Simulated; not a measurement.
# AgAu (P-6m2): further runs

The runs below take AgAu through relaxation of cell and atoms, with PBEsol.

Program: an electronic-structure code. These are calculated values, not measurements. Logs are shortened: lines on timing, memory, paths and dates and some standing lists are left out, and cuts for length are marked.

### Step 1. The crystal as given

The structure is hexagonal, space group P-6m2 (No. 187). Conventional cell: a = 2.935 Å, b = 2.935 Å, c = 4.697 Å, α = 90.00°, β = 90.00°, γ = 120.00°. Au (site symmetry -6m2) has 6 Ag at 2.90 Å and 6 Au at 2.94 Å as nearest neighbours. Ag (site symmetry -6m2) is surrounded by 6 Au at 2.90 Å and 6 Ag at 2.94 Å.

The cell comes from a database or a generator and needn't be the stable form of this composition.

### Step 2. Relaxation of cell and atoms, PBEsol

Input file input.yaml:

```yaml
crystal:
  lattice:
    - [2.9351665953, 0.0, 0.0]
    - [-1.4675832977, 2.5419288359, 0.0]
    - [0.0, 0.0, 4.69690505]
  atoms:
    - { symbol: Au, position: [0.6666666667, 0.3333333333, 0.0] }
    - { symbol: Ag, position: [0.0, 0.0, 0.5] }
hamiltonian:
  xc: pbesol
  pseudopotentials: { kind: paw }
kpoints:
  mp_grid: { grid: [10, 10, 6] }
scf:
  occupations: { method: fermi_dirac, width: 0.05 }
output:
  forces: true
  stress: true
  eigenvalues: true
relax:
  f_tol: 0.01
  max_steps: 40
  cell: { stress_tol: 0.05 }
```

Potentials or basis: built-in PAW.

Started as:

```console
$ dft run input.yaml --threads 2 --pin off --max-ram 5632MiB --backend cpu --events-out ev --progress --plain --runs-dir out
```

Standard output:

```text
Warning: RAYON_NUM_THREADS=2 ignored (pool sized by the plan → 2); use --threads N
Engine: dft, aarch64-unknown-linux-gnu
Pseudopotentials: kind: paw
Pseudopotential: Au, paw, valence charge 19, recommended cutoff 420 eV (normal), Au.paw
Pseudopotential: Ag, paw, valence charge 19, recommended cutoff 420 eV (normal), Ag.paw
Functional definition: PBEsol
  exchange = pbesol_x
  correlation = pbesol_c
Crystal: 2 atoms, lattice volume = 35.044 Å³
Basis set: ecut = 420 eV, 687 PW (Γ), exchange–correlation on 40×40×64 points (8 copies of the dense FFT grid, shifted against one another)
Bands: 23, of which v1, the nominal top of the filled ones, is band 19 counted from 1 (18 counted from 0)
Symmetry: 12 space group operations
Space group: P-6m2 (ITA 187), of the structure as read, at distance tolerance 3.3e-5 Å
k-points: 56 of 600 (time reversal used)
Non-local potential: Au, projectors of the file, l = 0: 3, l = 1: 2, l = 2: 2, l = 3: 1
Non-local potential: Ag, projectors of the file, l = 0: 3, l = 1: 2, l = 2: 2, l = 3: 1
PAW form: soft (Blöchl's): semilocal exchange-correlation on the pseudo side does not see the compensation charge
PAW frozen core: Au, regenerated for the run's functional, and the local potential with it (the file was generated under x = pbe(κ = 0.804, μ = 0.2195149727645171), c = pbe(β = 0.06672455060314922))
PAW frozen core: Ag, regenerated for the run's functional, and the local potential with it (the file was generated under x = pbe(κ = 0.804, μ = 0.2195149727645171), c = pbe(β = 0.06672455060314922))
PAW one-centre angular grid: Au, 590 points (default); XC on 64 Gauss nodes
PAW one-centre angular grid: Ag, 590 points (default); XC on 64 Gauss nodes
Initial density: superposition of atomic densities (neutral atoms: chi_scale 0, normalization atom), corrected by the library's trained network
Initial wavefunctions: pseudopotential atomic-orbital guess
Functional: x = pbesol(κ = 0.804, μ = 0.12345679012345678), c = pbesol(β = 0.046)
SCF iter   1: F=—  HF=-20529.380483 eV  |F-HF|=—  |Δ(HF+E_count)|=         —  Δρ=8.45e-3  dr2=2.30e-2  ethr=1.77e-3  ⟨swp⟩=4.9  Hψ=4883  notcnv=0
preconditioner: auto → Kerker (q_TF=auto, 2.765 Å⁻¹)  [metal: Δε(μ)=0.075 eV  Ē_g=10.828 eV  σ=0.050 eV  W_gap=0.36  n_scr=10 (ndim 8)  ℏωp=29.4 eV  f_vac=0.000  D(μ)=0.97/eV (n_scr^D=2)]
SCF iter   2: F=—  HF=-20529.375281 eV  |F-HF|=—  |Δ(HF+E_count)|=   5.20e-3  Δρ=2.64e-3  dr2=2.15e-3  ethr=6.05e-5  ⟨swp⟩=2.4  Hψ=2502  notcnv=0  defer=5
SCF iter   3: F=—  HF=-20529.374808 eV  |F-HF|=—  |Δ(HF+E_count)|=   4.73e-4  Δρ=1.07e-3  dr2=3.26e-4  ethr=5.67e-6  ⟨swp⟩=2.5  Hψ=1791  notcnv=0  defer=5
SCF iter   4: F=—  HF=-20529.374768 eV  |F-HF|=—  |Δ(HF+E_count)|=   4.02e-5  Δρ=2.39e-4  dr2=4.43e-5  ethr=8.57e-7  ⟨swp⟩=2.2  Hψ=2279  notcnv=0  defer=5
SCF iter   5: F=—  HF=-20529.374746 eV  |F-HF|=—  |Δ(HF+E_count)|=   2.22e-5  Δρ=9.01e-5  dr2=7.95e-6  ethr=1.17e-7  ⟨swp⟩=1.1  Hψ=1288  notcnv=0  defer=5
SCF iter   6: F=—  HF=-20529.374743 eV  |F-HF|=—  |Δ(HF+E_count)|=   2.42e-6  Δρ=2.95e-5  dr2=3.56e-7  ethr=2.09e-8  ⟨swp⟩=2.3  Hψ=1875  notcnv=0  defer=5
SCF iter   7: F=-20529.374743 eV  HF=-20529.374743 eV  |F-HF|=1.26e-8  |Δ(HF+E_count)|=   7.99e-8  Δρ=7.04e-6  dr2=2.06e-8  ethr=2.63e-10  ⟨swp⟩=5.1  Hψ=5033  notcnv=0
SCF 1 converged in 7 iterations: F = -20529.374743 eV  dr2 = 2.06e-8
[... 69 lines left out ...]
SCF 7 converged in 7 iterations: F = -20529.399375 eV  dr2 = 9.46e-13
relax step   7: F+E_penalty+E_count = -20529.39937486 eV  Δ(F+E_penalty+E_count) = +4.006e-4 eV  max|allowed force component| = 2.082e-17 eV/Å  Δτ_max = 0.0000 Å  P = +0.009 GPa  Ω = 33.699 Å³  stress off target by 9.40e-3 GPa  SCF on the basis re-selected at this cell (its energy is not comparable with the rows above)  (7 SCF iters)
basis re-selected at this cell: Δ(F+E_penalty+E_count) = +4.006e-4 eV, ΔP = +0.007 GPa vs the last step (what re-selecting the basis moved, of the pressure what is left beyond the Pulay correction that the steps carried, after the strain that the cell walked since its last selection, with what the two solves' SCF thresholds leave and, on support functions, any second-order correction that the steps lacked; it is no measure of the basis error at this ecutwfc). This SCF's stress stands 9.40e-3 GPa from its target on what of the cell is left free (relax.cell.stress_tol is 5.00e-2 GPa) and its largest allowed force component is 2.08e-17 eV/Å (relax.f_tol is 1.00e-2 eV/Å): within both
SCF converged after 7 iterations
Free energy (F): -20529.399375 eV
Harris-Foulkes:  -20529.399375 eV  (|F-HF|=0.00e0)
Internal energy: -20529.392669 eV  (E = F + TS)
E sigma→0 (E₀):  -20529.396022 eV
Entropy (-TS):   -0.006706 eV (-3.353 meV/atom)
Fermi energy:    19.036539 eV
--- Per-component energies (eV) ---
  E_band       = -437.182404
  E_kinetic    = 1132.199072
  E_local      = -3865.262652  (includes V_loc(G=0)·N_el)
  E_nonlocal   = 160.043195
  E_hartree    = 1709.926870
  E_xc         = -410.487884
  E_vxc        = -509.275290  (∫ρ·V_xc dr)
  E_paw        = -13400.225881  (= ΣΔE_a)
  E_vpaw       = -774.742189  (= ΣTr[D̂ρ^β])
  E_aug_tail   = 0.001723  (compensation charges beyond the density's cutoff)
  E_ewald      = -5856.219330
  E_core_change = 0.632218  (= ΣΔE_core)
  E_smearing   = -0.006706  (= −TS)
  E_closure    = 0.000000  (closes the sum)
  Σ components = -20529.399375   (vs F -20529.399375, Δ=0.00e0)
--- Forces (eV/Å), atoms counted from 1 ---
  atom   1  Au    -0.00000000     0.00000000     0.00000000
  atom   2  Ag     0.00000000    -0.00000000     0.00000000
  max |Σ_I F_I| component: 2.31e-17 eV/Å
--- Stress (GPa, compression-positive) ---
        0.008159       0.000000       0.000000
        0.000000       0.008159       0.000000
        0.000000       0.000000       0.009404
  P = ⅓ Tr σ = 0.0086 GPa (0.086 kbar)
--- Band table (eV; the first three rows and the last of 56) ---
  k-point 0: bands = ["-86.4271", "-72.7504", "-37.8415", "-37.7384", "-37.7384", "-36.2463", "-36.1909", "-36.1909", "9.9343", "12.2889", "14.3249", "14.4145", "14.4145", "14.7678", "14.7678", "15.1281", "15.1281", "16.5648", "16.5648", "18.3030", "22.5312", "33.8847", "35.8255"]
  k-point 1: bands = ["-86.4271", "-72.7504", "-37.8401", "-37.7383", "-37.7383", "-36.2480", "-36.1910", "-36.1910", "10.1364", "12.3384", "14.2696", "14.3588", "14.3588", "14.6775", "14.6775", "15.3093", "15.3093", "16.5431", "16.5431", "17.1119", "24.1257", "33.5989", "35.4035"]
  k-point 2: bands = ["-86.4271", "-72.7504", "-37.8372", "-37.7383", "-37.7383", "-36.2515", "-36.1910", "-36.1910", "10.6444", "12.4436", "14.1786", "14.3073", "14.3073", "14.5139", "14.5139", "15.3986", "15.6371", "15.6371", "16.4565", "16.4565", "27.0842", "32.8548", "34.3152"]
  k-point 55: bands = ["-86.4179", "-72.7368", "-37.8764", "-37.8436", "-37.8148", "-36.2937", "-36.2696", "-36.2333", "13.1407", "13.2103", "13.8110", "13.8613", "14.4286", "14.4619", "15.2021", "15.2584", "16.3789", "16.7380", "22.0730", "22.2351", "24.0076", "25.5811", "26.0289"]
--- Relaxed structure (6 steps of the walk, 5 accepted, 1 SCFs on fresh bases) ---
  F+E_penalty+E_count = -20529.39937486 eV   max|allowed force component| = 2.082e-17 eV/Å   (the final SCF, on the basis selected at the relaxed cell)
  cell:  # Å, volume = 33.6994 Å³
    - [2.8775359259532536, 2.8300682192644052e-11, -1.019417863271256e-29]
    - [-1.438767963001136, 2.492019212163745, -8.976925067363489e-19]
    - [7.832143377410302e-34, -1.6587311213194056e-18, 4.699483527274229]
  atoms:
    - { symbol: Au, position: [0.6666666666666665, 0.3333333333333333, 2.407412430484045e-35] }
    - { symbol: Ag, position: [-2.775557561562891e-17, 1.925929944387236e-34, 0.49999999999999994] }
```

Run time: 19 s. Hardware: 2 threads of Arm Neoverse V1, shared host; peak memory 0.36 GiB.

Results:

| Quantity | Value |
| --- | --- |
| Free energy | -20529.3994 eV |
| Relaxed volume | 16.85 Å³/atom |
| Relaxed cell | a = 2.878 Å, b = 2.878 Å, c = 4.699 Å, α = 90.00°, β = 90.00°, γ = 120.00° |
| Space group after relaxing (to 0.05 Å) | P-6m2 (No. 187) |
| Energy gained by relaxing | 12.3 meV/atom |
| Ionic steps | 6 |
| Pressure after relaxing | 0.0 GPa |
| Band gap on the k mesh | none (metal or under the smearing width) |

Step by step:
| step | energy change (eV) | largest force (eV/Å) | volume (Å³) |
| --- | --- | --- | --- |
| 1 | 0.0000 | 0.0000 | 35.04 |
| 2 | -0.0239 | 0.0000 | 33.89 |
| 3 | -0.0250 | 0.0000 | 33.65 |
| 4 | -0.0250 | 0.0000 | 33.68 |
| 5 | -0.0250 | 0.0000 | 33.70 |
| 6 | -0.0246 | 0.0000 | 33.70 |

Final structure:
```xyz
2
Lattice="2.8775 0.0000 0.0000 -1.4388 2.4920 0.0000 0.0000 0.0000 4.6995" Properties=species:S:1:pos:R:3 pbc="T T T"
Au    1.4388    0.8307    0.0000
Ag    0.0000    0.0000    2.3497
```

Levels at points of the mesh, in eV from the Fermi level:
| k point | band 15 | band 16 | band 17 | band 18 | band 19 | band 20 | band 21 | band 22 | band 23 |
| --- | --- | --- | --- | --- | --- | --- | --- | --- | --- |
| (0.00, 0.00, 0.00) | -4.27 | -3.91 | -3.91 | -2.47 | -2.47 | -0.73 | 3.49 | 14.85 | 16.79 |
| (0.00, 0.00, -0.50) | -4.63 | -4.63 | -3.21 | -3.21 | -2.67 | -2.67 | 10.94 | 11.66 | 14.86 |
| (0.00, -0.50, 0.00) | -3.73 | -2.79 | -2.28 | -1.76 | 0.14 | 1.57 | 6.40 | 7.26 | 8.72 |
| (0.00, -0.50, -0.50) | -2.90 | -2.74 | -2.52 | -1.75 | 0.44 | 0.66 | 3.64 | 5.16 | 13.28 |

Caveat: the plane-wave basis is chosen anew once the cell has moved, so the energies of steps on either side of that aren't comparable; the PAW data sets come from PBE, with cores solved anew for the run's functional, which leaves a small shift of forces and pressure.

### Step 3. Relaxation of cell and atoms, PBEsol, target pressure 2 GPa, at which the enthalpy is minimised

Changes to input.yaml since step 2:

```diff
@@ -19,2 +19,6 @@
   eigenvalues: true
+  write_density: true
+  write_potential: true
+  elf: true
+  volumetric_format: npy
 relax:
@@ -22,2 +26,2 @@
   max_steps: 40
-  cell: { stress_tol: 0.05 }
+  cell: { stress_tol: 0.05, p_target: 2.0 }
```

Potentials or basis: built-in PAW.

Started as:

```console
$ dft run input.yaml --threads 2 --pin off --max-ram 5632MiB --backend cpu --events-out ev --progress --plain --runs-dir out
```

Run time: 20 s. Hardware: 2 threads of Arm Neoverse V1, shared host; peak memory 0.36 GiB.

The run converged. Its results:

```yaml
Free_energy: -20529.3966 eV
Relaxed_volume: 16.62 Å³/atom
Relaxed_cell: a = 2.864 Å, b = 2.864 Å, c = 4.679 Å, α = 90.00°, β = 90.00°, γ = 120.00°
Space_group_after_relaxing_to_0.05_Å: P-6m2 (No. 187)
Energy_change_on_relaxing_the_enthalpy_is_what_falls: -10.9 meV/atom
Ionic_steps: 6
Pressure_after_relaxing: 2.0 GPa
Band_gap_on_the_k_mesh: none (metal or under the smearing width)
```

Step by step:
```csv
step,energy change (eV),largest force (eV/Å),volume (Å³)
1,0.0000,0.0000,35.04
2,-0.0241,0.0000,33.55
3,-0.0214,0.0000,33.18
4,-0.0222,0.0000,33.23
5,-0.0224,0.0000,33.25
6,-0.0218,0.0000,33.25
```

Final structure:
```yaml
crystal:
  lattice:
    - [2.86446, 0.00000, 0.00000]
    - [-1.43223, 2.48070, 0.00000]
    - [0.00000, 0.00000, 4.67895]
  atoms:
    - { symbol: Au, position: [0.66667, 0.33333, 0.00000] }
    - { symbol: Ag, position: [0.00000, 0.00000, 0.50000] }
```

Levels at points of the mesh, in eV from the Fermi level:
| k point | band 16 | band 17 | band 18 | band 19 | band 20 | band 21 | band 22 | band 23 |
| --- | --- | --- | --- | --- | --- | --- | --- | --- |
| (0.00, 0.00, 0.00) | -3.95 | -3.95 | -2.48 | -2.48 | -0.78 | 3.57 | 14.86 | 16.81 |
| (0.00, 0.00, -0.50) | -4.70 | -3.23 | -3.23 | -2.69 | -2.69 | 11.02 | 11.78 | 14.88 |
| (0.00, -0.50, 0.00) | -2.80 | -2.28 | -1.75 | 0.14 | 1.61 | 6.45 | 7.32 | 8.83 |
| (0.00, -0.50, -0.50) | -2.75 | -2.53 | -1.75 | 0.42 | 0.64 | 3.72 | 5.24 | 13.38 |

Caveat: the plane-wave basis is chosen anew once the cell has moved, so the energies of steps on either side of that aren't comparable; the PAW data sets come from PBE, with cores solved anew for the run's functional, which leaves a small shift of forces and pressure. Spin-orbit coupling is left out, which matters for the levels of Au.

### Step 4. Relaxation of cell and atoms, PBEsol, target pressure 5 GPa, at which the enthalpy is minimised

Changes to input.yaml since step 3:

```diff
@@ -19,6 +19,2 @@
   eigenvalues: true
-  write_density: true
-  write_potential: true
-  elf: true
-  volumetric_format: npy
 relax:
@@ -26,2 +22,2 @@
   max_steps: 40
-  cell: { stress_tol: 0.05, p_target: 2.0 }
+  cell: { stress_tol: 0.05, p_target: 5.0 }
```

Started as:

```console
$ dft run input.yaml --threads 2 --pin off --max-ram 5632MiB --backend cpu --events-out ev --progress --plain --runs-dir out
```

Run time: 17 s. Hardware: 2 threads of Arm Neoverse V1, shared host; peak memory 0.35 GiB.

It converged, with:

* Free energy: -20529.3835 eV
* Relaxed volume: 16.32 Å³/atom
* Relaxed cell: a = 2.847 Å, b = 2.847 Å, c = 4.651 Å, α = 90.00°, β = 90.00°, γ = 120.00°
* Space group after relaxing (to 0.05 Å): P-6m2 (No. 187)
* Energy change on relaxing (the enthalpy is what falls): -4.4 meV/atom
* Ionic steps: 6
* Pressure after relaxing: 5.0 GPa
* Band gap on the k mesh: none (metal or under the smearing width)

Step by step:
| step | energy change (eV) | largest force (eV/Å) | volume (Å³) |
| --- | --- | --- | --- |
| 1 | 0.0000 | 0.0000 | 35.04 |
| 2 | 0.1314 | 0.0000 | 30.61 |
| 3 | -0.0174 | 0.0000 | 32.98 |
| 4 | -0.0106 | 0.0000 | 32.69 |
| 5 | -0.0095 | 0.0000 | 32.64 |
| 6 | -0.0087 | 0.0000 | 32.64 |

Final structure:
```cif
data_structure
_symmetry_space_group_name_H-M 'P 1'
_symmetry_Int_Tables_number 1
_cell_length_a 2.8467
_cell_length_b 2.8467
_cell_length_c 4.6512
_cell_angle_alpha 90.000
_cell_angle_beta 90.000
_cell_angle_gamma 120.000
_cell_volume 32.64
loop_
_atom_site_label
_atom_site_type_symbol
_atom_site_fract_x
_atom_site_fract_y
_atom_site_fract_z
_atom_site_occupancy
Au1 Au 0.66667 0.33333 0.00000 1
Ag1 Ag 0.00000 0.00000 0.50000 1
```

Levels at points of the mesh, in eV from the Fermi level:
| k point | band 17 | band 18 | band 19 | band 20 | band 21 | band 22 |
| --- | --- | --- | --- | --- | --- | --- |
| (0.00, 0.00, 0.00) | -4.00 | -2.50 | -2.50 | -0.85 | 3.68 | 14.87 |
| (0.00, 0.00, -0.50) | -3.26 | -3.26 | -2.71 | -2.71 | 11.14 | 11.92 |
| (0.00, -0.50, 0.00) | -2.29 | -1.75 | 0.14 | 1.67 | 6.53 | 7.39 |
| (0.00, -0.50, -0.50) | -2.56 | -1.74 | 0.39 | 0.61 | 3.83 | 5.36 |

Caveat: the plane-wave basis is chosen anew once the cell has moved, so the energies of steps on either side of that aren't comparable; the PAW data sets come from PBE, with cores solved anew for the run's functional, which leaves a small shift of forces and pressure. Spin-orbit coupling is left out, which matters for the levels of Au.

### Step 5. Overview

| cell | target pressure (GPa) | gap on the mesh (eV) | pressure (GPa) |
| --- | --- | --- | --- |
| relaxed | 0 | none | 0.0 |
| relaxed to 2 GPa | 2 | none | 2.0 |
| relaxed to 5 GPa | 5 | none | 5.0 |

Alike in all rows: task relaxation of cell and atoms; level PBEsol; potentials or basis built-in PAW; no spin polarisation; k mesh 10 × 10 × 6; cutoff (eV) 420; smearing fermi-dirac 0.05 eV.

Caveats: the plane-wave basis is chosen anew once the cell has moved, so the energies of steps on either side of that aren't comparable; the PAW data sets come from PBE, with cores solved anew for the run's functional, which leaves a small shift of forces and pressure.

Total energies depend on the potentials used, so only differences within one code and one set of settings carry meaning.
